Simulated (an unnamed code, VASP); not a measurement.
# Two plane-wave programs on TaS2

Contents of INCAR:

```
ALGO = Normal ; EDIFF = 1E-7
ENCUT = 520 ; GGA = PE
ISIF = 2 ; ISMEAR = -1
LASPH = T ; LCHARG = F
LREAL = F ; LWAVE = F
NBANDS = 18 ; NELM = 80
PREC = Accurate ; SIGMA = 0.05
```

Contents of KPOINTS:

```
k-points
0
Gamma
  9 9 9
```

The input POSCAR:

```
TaS2
1.0
    1.6347460483      0.9438210711      6.1992260361
   -1.6347460483      0.9438210711      6.1992260361
    0.0000000000     -1.8876421421      6.1992260361
Ta S
1 2
Direct
    0.1667489900      0.1667489900      0.1667489900
    0.4184459300      0.4184459300      0.4184459300
    0.5818050800      0.5818050800      0.5818050800
```

input.yaml

```yaml
crystal:
  lattice:
    - [1.6347460483, 0.9438210711, 6.1992260361]
    - [-1.6347460483, 0.9438210711, 6.1992260361]
    - [0.0, -1.8876421421, 6.1992260361]
  atoms:
    - { symbol: Ta, position: [0.16674899, 0.16674899, 0.16674899] }
    - { symbol: S, position: [0.41844593, 0.41844593, 0.41844593] }
    - { symbol: S, position: [0.58180508, 0.58180508, 0.58180508] }
hamiltonian:
  xc: pbe
  pseudopotentials: { kind: paw }
kpoints:
  mp_grid: { grid: [9, 9, 9] }
scf:
  occupations: { method: fermi_dirac, width: 0.05 }
output:
  forces: true
  stress: true
  eigenvalues: true
```

Change from the starting cell: volume scaled by 0.94.

Alike in both runs: task single point; functional PBE; k mesh 9 × 9 × 9; occupations fermi-dirac, width 0.05 eV; no spin polarisation.

|  | VASP | unnamed code |
| --- | --- | --- |
| version | VASP 6.6.1 | unnamed code |
| potentials or method | VASP PAW PBE potentials, release 64 (Ta_pv, S) | unnamed-code PAW |
| plane-wave cutoff (eV) | 520 | 420 |
| valence electrons in the cell | 23 | 25 |

VASP gave:

```
gap on the k mesh at the Fermi level (eV)       : none
pressure (GPa)                                  : 10.4
largest component of the traceless stress (GPa) : 1.33
rms of the force components (eV/Å)              : 0.577
```

Question: What did the unnamed code give for the same quantities?

Answer: gap on the k mesh at the Fermi level (eV): none; pressure (GPa): 10.4; largest component of the traceless stress (GPa): 1.31; rms of the force components (eV/Å): 0.573.

Atom by atom the forces differ by 0.003 eV/Å (rms over components). A gap of «none» marks a metal or a gap that the smearing closes. With one functional, cell and mesh, what is left measures potentials, basis and numerics. The two sets of potentials don't hold the same shells in valence.

Caveats: forces of over 1 eV/Å show positions far from the minimum, so gaps and moduli don't describe the material at rest. The runs have no spin-orbit coupling, so splittings on Ta are missing.

Time and hardware:

|  | VASP | unnamed code |
| --- | --- | --- |
| wall time | not given | 2.1 s |
| run on | 1 core | 2 threads |
| processor | AMD EPYC 9R45 (Zen 5) | Intel Xeon 6975P-C (Granite Rapids) |
| launch command | `mpirun -np 1 vasp_std > vasp.out` | `dft run input.yaml --threads 2 --pin off --max-ram 5120MiB --backend cpu --events-out ev --progress --plain --runs-dir out` |

Each time is that of a single run on a host shared with other jobs, which can slow it. A time includes anything else that the run computed. The unnamed code was a development build. These times show the scale of the cost.
